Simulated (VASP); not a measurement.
# InAs (P6_3mc) in VASP: settings compared

Aim: see how the results for InAs move with the level of theory and the settings. Levels: r2SCAN, PBE, BLYP+D3, BLYP+D3(BJ). Tasks: single point, relaxation of cell and atoms.

Everything below comes from runs of VASP 6.6.1. Logs are shortened: lines on timing, memory, paths and dates and some standing lists are left out, and cuts for length are marked.

### 1 Starting point

The structure is hexagonal, space group P6_3mc (No. 186). The conventional cell has a = 4.311 Å, b = 4.311 Å, c = 7.089 Å, α = 90.00°, β = 90.00°, γ = 120.00°. In (site symmetry 3m) is surrounded by 4 As at 2.64 to 2.65 Å. Around As (site symmetry 3m) lie 4 In at 2.64 to 2.65 Å.

Measurements of this composition are mostly on another form, of space group No. 216.

### 2 Single point, r2SCAN

The input, INCAR:

```
ADDGRID = F
ALGO = Normal
EDIFF = 1E-7
ENCUT = 520
ISIF = 2
ISMEAR = 0
LASPH = T
LCHARG = F
LMIXTAU = T
LREAL = F
LWAVE = F
METAGGA = R2SCAN
NBANDS = 26
NELM = 100
PREC = Accurate
SIGMA = 0.05
```

The input, KPOINTS:

```
k-points
0
Gamma
  4 4 3
```

The input, POSCAR:

```
InAs
1.0
    4.3113997005      0.0000000000      0.0000000000
   -2.1556998503      3.7337816665      0.0000000000
    0.0000000000      0.0000000000      7.0887855800
In As
2 2
Direct
    0.3316070000      0.6740060000     -0.0006260000
    0.6721260000      0.3293070000      0.4963250000
    0.3282080000      0.6528060000      0.3670550000
    0.6451370000      0.3148580000      0.8713660000
```

Potentials or basis: VASP PAW PBE potentials, release 64 (In_d, As).

Started as:

```bash
$ cat potpaw_PBE.64/In_d/POTCAR potpaw_PBE.64/As/POTCAR > POTCAR
$ mpirun -np 1 vasp_std > vasp.out
```

OUTCAR:

```text
EDIFF = 1E-7
   ENCUT = 520
   ISIF = 2
   ISMEAR = 0
   LASPH = T
   LREAL = F
   METAGGA = R2SCAN
   NELM = 100
   PREC = Accurate

 Found     26 irreducible k-points:

 Following reciprocal coordinates:
            Coordinates               Weight
  0.000000  0.000000  0.000000      1.000000
  0.250000  0.000000  0.000000      2.000000
  0.000000  0.250000  0.000000      2.000000
 -0.250000  0.250000  0.000000      2.000000
  0.500000  0.000000  0.000000      1.000000
  0.000000  0.500000  0.000000      1.000000
   k-points           NKPTS =     26   k-points in BZ     NKDIM =     26   number of bands    NBANDS=     26
   number of dos      NEDOS =    301   number of ions     NIONS =      4
   total plane-waves  NPLWV =  55296
   dimension x,y,z NGX =    32 NGY =   32 NGZ =   54
   dimension x,y,z NGXF=    64 NGYF=   64 NGZF=  108
   ions per type =               2   2
   NGX,Y,Z   is equivalent  to a cutoff of  12.34, 12.34, 12.66 a.u.
   NGXF,Y,Z  is equivalent  to a cutoff of  24.68, 24.68, 25.33 a.u.
 SYSTEM =  unknown system
   PREC   = accura    normal or accurate (medium, high low for compatibility)
   ISTART =      0    job   : 0-new  1-cont  2-samecut
   ICHARG =      2    charge: 1-file 2-atom 10-const
   ISPIN  =      1    spin polarized calculation?
   LNONCOLLINEAR =      F non collinear calculations
   LSORBIT =      F    spin-orbit coupling
   LASPH  =      T    aspherical Exc in radial PAW
   ENCUT  =  520.0 eV  38.22 Ry    6.18 a.u.   8.02  8.02 13.18*2*pi/ulx,y,z
   NELM   =    100;   NELMIN=  2; NELMDL= -5     # of ELM steps
   EDIFF  = 0.1E-06   stopping-criterion for ELM
   LREAL  =      F    real-space projection
   EDIFFG = 0.1E-05   stopping-criterion for IOM
   NSW    =      0    number of steps for IOM
   IBRION =     -1    ionic relax: 0-MD 1-quasi-New 2-CG
   NFREE  =      0    steps in history (QN), initial steepest desc. (CG)
   ISIF   =      2    stress and relaxation
   ISYM   =      2    0-nonsym 1-usesym 2-fastsym
   POTIM  = 0.5000    time-step for ionic-motion
   TEBEG  =    0.0;   TEEND  =   0.0 temperature during run
   PSTRESS=    0.0 pullay stress
   NELECT =      36.0000    total number of electrons
   NUPDOWN=      -1.0000    fix difference up-down
   EMIN   =  10.00;   EMAX   =-10.00  energy-range for DOS
   EFERMI =   0.00;   METHOD = LEGACY
   ISMEAR =     0;   SIGMA  =   0.05  broadening in eV -4-tet -1-fermi 0-gaus
   EFERMI_NEDOS =   21; number of points for ismear=-14 and -15
   IALGO  =     38    algorithm
   IMIX   =      4    mixing-type and parameters
     AMIX     =   0.40;   BMIX     =  1.00
     AMIX_MAG =   1.60;   BMIX_MAG =  1.00
  volume/ion in A,a.u.               =      28.53       192.52
  Fermi-wavevector in a.u.,A,eV,Ry     =   1.114455  2.106015 16.898580  1.242011
  Thomas-Fermi vector in A             =   2.251050
   LORBIT       =      0    0 simple, 1 ext, 2 COOP (PROOUT), +10 PAW based schemes
   METAGGA = R2SCAN    functional components
   LHFCALC =     F    Hartree Fock is set to
   AEXX    =    0.0000 exact exchange contribution
   IVDW    =     0    specifies the selected vdW correction
   LEPSILON=     F    determine dielectric tensor
   LRPA    =     F    only Hartree local field effects (RPA)
 non-spin polarized calculation
 Gauss-broadening in eV      SIGMA  =   0.05
  energy-cutoff  :      520.00
  volume of cell :      114.11
 maximum number of plane-waves:      3081
   NGX = 17   NGY = 17   NGZ = 27

 number of electron      36.0000003 magnetization

 Free energy of the ion-electron system (eV)
  ---------------------------------------------------
  ext. energy  EPLUGINS =         0.00000000
  ---------------------------------------------------
  free energy    TOTEN  =       -75.90573127 eV

  energy without entropy =      -75.90462527  energy(sigma->0) =      -75.90517827

 E-fermi :   4.1266     XC(G=0):  -9.4967

 val. band max:        4.1082424380   @ k =   0.0000   0.0000   0.0000
 cond. band min:       4.1431433266   @ k =   0.0000   0.0000   0.0000
 fundamental gap:      0.0349008886
 Fermi energy:         4.1266012167

 k-point     1 :       0.0000    0.0000    0.0000
  band No.  band energies     occupation
      1     -10.9752      2.00000
      2     -10.8567      2.00000
      3     -10.8496      2.00000
      4     -10.8388      2.00000
      5     -10.8200      2.00000
      6     -10.8118      2.00000
[... 18 lines left out ...]
     25       9.8434      0.00000
     26      11.5888      0.00000

 k-point     2 :       0.2500    0.0000    0.0000
  band No.  band energies     occupation
      1     -11.0021      2.00000
      2     -10.9080      2.00000
      3     -10.8373      2.00000
      4     -10.8266      2.00000
      5     -10.7979      2.00000
      6     -10.7932      2.00000
[... 18 lines left out ...]
     25      10.5751      0.00000
     26      11.3220      0.00000

 k-point     3 :       0.0000    0.2500    0.0000
  band No.  band energies     occupation
      1     -11.0001      2.00000
      2     -10.9186      2.00000
      3     -10.8341      2.00000
      4     -10.8213      2.00000
      5     -10.7994      2.00000
      6     -10.7883      2.00000
[... 18 lines left out ...]
     25      10.6740      0.00000
     26      11.2181      0.00000

 k-point     4 :      -0.2500    0.2500    0.0000
  band No.  band energies     occupation
      1     -10.9997      2.00000
      2     -10.9112      2.00000
      3     -10.8382      2.00000
      4     -10.8233      2.00000
      5     -10.7986      2.00000
      6     -10.7940      2.00000
[... 18 lines left out ...]
     25      10.7013      0.00000
     26      11.1556      0.00000

 k-point     5 :       0.5000    0.0000    0.0000
  band No.  band energies     occupation
      1     -11.0270      2.00000
      2     -10.9653      2.00000
      3     -10.8225      2.00000
      4     -10.8159      2.00000
      5     -10.7783      2.00000
      6     -10.7720      2.00000
[... 18 lines left out ...]
     25      11.8001      0.00000
     26      12.8050      0.00000

 k-point     6 :       0.0000    0.5000    0.0000
  band No.  band energies     occupation
      1     -11.0215      2.00000
      2     -10.9796      2.00000
      3     -10.8182      2.00000
      4     -10.8098      2.00000
      5     -10.7787      2.00000
      6     -10.7683      2.00000
[... 18 lines left out ...]
     25      11.7006      0.00000
     26      12.8218      0.00000

 [... further k-points ...]

------------------------ aborting loop because EDIFF is reached ----------------------------------------

  FORCE on cell =-STRESS in cart. coord.  units (eV):
  Direction    XX          YY          ZZ          XY          YZ          ZX
  --------------------------------------------------------------------------------------
  -------------------------------------------------------------------------------------
  Total       -0.2739980      0.5881029      0.2178219     -0.0747993     -0.6863048     -0.2219911
  in kB       -3.8469708      8.2570491      3.0582512     -1.0501931     -9.6358171     -3.1167875
  external PRESSURE =       2.4894432 kB  Pullay stress =       0.0000000 kB

 VOLUME and BASIS-vectors are now :
 -----------------------------------------------------------------------------
  energy-cutoff  :      520.00
  volume of cell :      114.11
      direct lattice vectors                 reciprocal lattice vectors
     4.311399700  0.000000000  0.000000000     0.231943236  0.133912490  0.000000000
    -2.155699850  3.733781667  0.000000000     0.000000000  0.267824980  0.000000000
     0.000000000  0.000000000  7.088785580     0.000000000  0.000000000  0.141067887

 POSITION                                       TOTAL-FORCE (eV/Angst)
 -----------------------------------------------------------------------------------
     -0.02326      2.51659      7.08435        -0.162258     -0.744737     -0.226347
      2.18792      1.22956      3.51834        -0.198559     -0.289615      0.027433
      0.00778      2.43744      2.60197         0.166806      0.273464      0.322132
      2.10270      1.17561      6.17693         0.194010      0.760888     -0.123218
 -----------------------------------------------------------------------------------
    total drift:                                0.000267     -0.000019      0.001421

  FREE ENERGIE OF THE ION-ELECTRON SYSTEM (eV)
  ---------------------------------------------------
  free  energy   TOTEN  =       -75.9057312736 eV

  energy  without entropy=      -75.9046252683  energy(sigma->0) =      -75.90517827
```

Wall time 2.8 min (1 thread of Intel Xeon 6975P-C (Granite Rapids), shared host); peak memory 0.28 GiB.

The run converged, but some of its settings lie outside the range that counts as converged, so its numbers aren't taken as properties of the crystal.

What came out:

* Free energy: -75.9057 eV
* Pressure: 0.2 GPa
* Largest force: 0.795 eV/Å
* Band gap on the k mesh: 0.03 eV, direct

Caveat: the k mesh is coarse (spacing up to 0.42 Å⁻¹), so the values aren't converged; the PAW data sets were made with another functional, which shifts forces and pressure a little; spin-orbit coupling is left out, which moves the levels of the heavy elements.

### 3 Single point, r2SCAN

INCAR is that of step 2.

The input, KPOINTS:

```
k-points
0
Gamma
  9 9 5
```

The input, POSCAR:

```
InAs
1.0
    4.3113997005      0.0000000000      0.0000000000
   -2.1556998503      3.7337816665      0.0000000000
    0.0000000000      0.0000000000      7.0887855800
In As
2 2
Direct
    0.3333333333      0.6666666667      0.0005881400
    0.6666666667      0.3333333333      0.5005881400
    0.3333333333      0.6666666667      0.3749118600
    0.6666666667      0.3333333333      0.8749118600
```

Potentials or basis: VASP PAW PBE potentials, release 64 (In_d, As).

Started as:

```bash
$ cat potpaw_PBE.64/In_d/POTCAR potpaw_PBE.64/As/POTCAR > POTCAR
$ mpirun -np 1 vasp_std > vasp.out
```

Wall time 4.4 min (1 thread of Intel Xeon 6975P-C (Granite Rapids), shared host); peak memory 0.29 GiB.

These settings aren't checked as converged: the numbers below hold their error.

Results:

| Item | Value |
| --- | --- |
| Free energy | -76.0925 eV |
| Pressure | -0.1 GPa |
| Band gap on the k mesh | 0.13 eV, direct |

Caveat: the PAW data sets were made with another functional, which shifts forces and pressure a little; spin-orbit coupling is left out, which moves the levels of the heavy elements.

### 4 Single point, PBE

The input, INCAR:

```
ALGO = Normal
EDIFF = 1E-6
ENCUT = 520
GGA = PE
ISIF = 2
ISMEAR = 0
LASPH = T
LCHARG = F
LREAL = F
LWAVE = F
NBANDS = 26
NELM = 100
PREC = Accurate
SIGMA = 0.028000000000000004
```

The input, KPOINTS:

```
k-points
0
Gamma
  7 7 4
```

POSCAR is that of step 3.

Started as:

```bash
$ cat potpaw_PBE.64/In_d/POTCAR potpaw_PBE.64/As/POTCAR > POTCAR
$ mpirun -np 1 vasp_std > vasp.out
```

Wall time 44 s (1 thread of Intel Xeon Platinum 8375C at 2.90GHz (Ice Lake), shared host); peak memory 0.25 GiB.

Results (log left out):

```yaml
Free_energy: -15.3708 eV
Pressure: 2.0 GPa
Largest_force: 0.010 eV/Å
Band_gap_on_the_k_mesh: none (metal or under the smearing width)
```

Forces on the atoms (eV/Å):
```
In   0.000  0.000  0.010
In   0.000  0.000  0.010
As   0.000  0.000 -0.010
As   0.000  0.000 -0.010
```

Levels at points of the mesh, in eV from the Fermi level:
```csv
k point,band 15,band 16,band 17,band 18,band 19,band 20,band 21,band 22
"(0.00, 0.00, 0.00)",-1.01,-0.35,-0.09,0.00,0.00,0.67,3.74,3.74
"(0.00, 0.00, 0.50)",-0.56,-0.56,-0.56,-0.56,1.21,1.21,4.37,4.37
```

Caveat: this crystal is a semiconductor, whose small gap the functional closes, so the metal is an error of the method.

### 5 Relaxation of cell and atoms, BLYP+D3

The input, INCAR:

```
  AGGAC = 1.0
  AGGAX = 1.0
  ALDAC = 0.0
  ALDAX = 1.0
  ALGO = Normal
  EDIFF = 1E-6
  EDIFFG = -0.01
  ENCUT = 600
  GGA = B5
  IBRION = 2
  ISIF = 3
  ISMEAR = -1
  IVDW = 11
  LASPH = T
  LCHARG = F
  LREAL = F
  LWAVE = F
  NELM = 60
  NSW = 40
  PREC = Accurate
  SIGMA = 0.05
  VDW_S6 = 1.0
  VDW_S8 = 1.682
  VDW_SR = 1.094
  VDW_SR8 = 1.0
```

KPOINTS is that of step 4.

POSCAR is that of step 4.

Started as:

```bash
$ cat potpaw_PBE.64/In_d/POTCAR potpaw_PBE.64/As/POTCAR > POTCAR
$ mpirun -np 1 vasp_std > vasp.out
```

It took 4.6 min on 1 thread of Intel Xeon Platinum 8375C at 2.90GHz (Ice Lake), shared host; peak memory 0.32 GiB.

It converged, with:

```yaml
Free_energy: -14.5854 eV
Relaxed_volume: 29.91 Å³/atom
Relaxed_cell: a = 4.377 Å, b = 4.377 Å, c = 7.212 Å, α = 90.00°, β = 90.00°, γ = 120.00°
Space_group_after_relaxing_to_0.05_Å: P6_3mc (No. 186)
Energy_gained_by_relaxing: 10.6 meV/atom
Ionic_steps: 6
Pressure_after_relaxing: 0.0 GPa
Largest_force_after_relaxing: 0.008 eV/Å
Band_gap_on_the_k_mesh: none (metal or under the smearing width)
Dispersion_energy_per_atom: -0.403 eV
```

Forces on the atoms (eV/Å):
```
In   0.000  0.000  0.008
In   0.000  0.000  0.008
As   0.000  0.000 -0.008
As   0.000  0.000 -0.008
```

The path:
```tsv
step	energy change (eV)	largest force (eV/Å)	pressure (GPa)	volume (Å³)
1	0.0000	0.0417	2.52	114.11
2	-0.0380	0.0054	-0.72	121.68
3	-0.0424	0.0143	0.00	119.73
4	-0.0424	0.0131	-0.06	119.85
5	-0.0424	0.0079	0.03	119.66
6	-0.0425	0.0083	0.01	119.66
```

Final structure:
```yaml
crystal:
  lattice:
    - [4.37704, 0.00000, 0.00000]
    - [-2.18852, 3.79063, 0.00000]
    - [0.00000, 0.00000, 7.21192]
  atoms:
    - { symbol: In, position: [0.33333, 0.66667, 0.00089] }
    - { symbol: In, position: [0.66667, 0.33333, 0.50089] }
    - { symbol: As, position: [0.33333, 0.66667, 0.37461] }
    - { symbol: As, position: [0.66667, 0.33333, 0.87461] }
```

Levels at points of the mesh, in eV from the Fermi level:
```csv
k point,band 14,band 15,band 16,band 17,band 18,band 19,band 20,band 21,band 22
"(0.00, 0.00, 0.00)",-0.95,-0.95,-0.73,-0.14,-0.02,-0.02,0.57,3.70,3.70
"(0.00, 0.00, 0.50)",-3.71,-0.54,-0.54,-0.54,-0.54,1.04,1.04,4.32,4.32
```

Caveat: the PAW data sets were made with another functional, which shifts forces and pressure a little; pairwise dispersion overbinds metals, which lowers pressure and volume; this crystal is a semiconductor, whose small gap the functional closes, so the metal is an error of the method.

### 6 Relaxation of cell and atoms, BLYP+D3(BJ)

The input, INCAR:

```
SYSTEM = InAs
AGGAC = 1.0
AGGAX = 1.0
ALDAC = 0.0
ALDAX = 1.0
ALGO = Normal
EDIFF = 1E-6
EDIFFG = -0.02
ENCUT = 600
GGA = B5
IBRION = 2
ISIF = 3
ISMEAR = -1
IVDW = 12
LASPH = .TRUE.
LCHARG = .FALSE.
LREAL = .FALSE.
LWAVE = .FALSE.
NELM = 100
NSW = 40
PREC = Accurate
SIGMA = 0.05
VDW_A1 = 0.4298
VDW_A2 = 4.2359
VDW_S6 = 1.0
VDW_S8 = 2.6996
```

The input, KPOINTS:

```
k-points
0
G
  7 7 4
  0 0 0
```

POSCAR is that of step 5.

Potentials or basis: VASP PAW PBE potentials, release 64 (In_d, As).

Started as:

```bash
$ cat potpaw_PBE.64/In_d/POTCAR potpaw_PBE.64/As/POTCAR > POTCAR
$ mpirun -np 1 vasp_std > vasp.out
```

Run time: 3.1 min. Hardware: 1 thread of Intel Xeon Platinum 8375C at 2.90GHz (Ice Lake), shared host; peak memory 0.31 GiB.

The run converged. Its results:

```yaml
Free_energy: -15.7432 eV
Relaxed_volume: 28.82 Å³/atom
Relaxed_cell: a = 4.325 Å, b = 4.325 Å, c = 7.117 Å, α = 90.00°, β = 90.00°, γ = 120.00°
Space_group_after_relaxing_to_0.05_Å: P6_3mc (No. 186)
Energy_gained_by_relaxing: 0.5 meV/atom
Ionic_steps: 3
Pressure_after_relaxing: 0.0 GPa
Largest_force_after_relaxing: 0.019 eV/Å
Band_gap_on_the_k_mesh: none (metal or under the smearing width)
Dispersion_energy_per_atom: -0.716 eV
```

Forces on the atoms (eV/Å):
```
In   0.000  0.000  0.019
In   0.000  0.000  0.019
As   0.000  0.000 -0.019
As   0.000  0.000 -0.019
```

Stress tensor (GPa, compression positive):
```
-0.06  0.00  0.00
 0.00 -0.06  0.00
 0.00  0.00  0.04
```

The path:
```csv
step,energy change (eV),largest force (eV/Å),pressure (GPa),volume (Å³)
1,0.0000,0.0289,0.53,114.11
2,-0.0018,0.0148,-0.20,115.68
3,-0.0020,0.0191,-0.02,115.29
```

Final structure:
```yaml
crystal:
  lattice:
    - [4.32493, 0.00000, 0.00000]
    - [-2.16246, 3.74550, 0.00000]
    - [0.00000, 0.00000, 7.11730]
  atoms:
    - { symbol: In, position: [0.33333, 0.66667, 0.00074] }
    - { symbol: In, position: [0.66667, 0.33333, 0.50074] }
    - { symbol: As, position: [0.33333, 0.66667, 0.37476] }
    - { symbol: As, position: [0.66667, 0.33333, 0.87476] }
```

Levels at points of the mesh, in eV from the Fermi level:
```csv
k point,band 16,band 17,band 18,band 19,band 20,band 21
"(0.00, 0.00, 0.00)",-0.53,-0.13,-0.02,-0.02,0.63,3.72
"(0.00, 0.00, 0.50)",-0.57,-0.57,-0.57,1.13,1.13,4.36
```

Caveat: the PAW data sets were made with another functional, which shifts forces and pressure a little; pairwise dispersion overbinds metals, which lowers pressure and volume; this crystal is a semiconductor, whose small gap the functional closes, so the metal is an error of the method.

### 7 Summary

| task | level | cell | cutoff (eV) | smearing | gap on the mesh (eV) | pressure (GPa) | relaxed volume (Å³/atom) | largest force (eV/Å) |
| --- | --- | --- | --- | --- | --- | --- | --- | --- |
| single point | PBE | as given | 520 | gaussian 0.028 eV | none | 2.0 | - | 0.01 |
| relaxation of cell and atoms | BLYP+D3 | relaxed | 600 | fermi-dirac 0.05 eV | none | 0.0 | 29.91 | 0.01 |
| relaxation of cell and atoms | BLYP+D3(BJ) | relaxed | 600 | fermi-dirac 0.05 eV | none | 0.0 | 28.82 | 0.02 |

Alike in all rows: potentials or basis VASP PAW PBE potentials, release 64 (In_d, As); no spin polarisation; k mesh 7 × 7 × 4.

Caveats: this crystal is a semiconductor, whose small gap the functional closes, so the metal is an error of the method; the PAW data sets were made with another functional, which shifts forces and pressure a little (some runs); pairwise dispersion overbinds metals, which lowers pressure and volume (some runs).

Absolute energies hang on the potentials; compare differences alone.
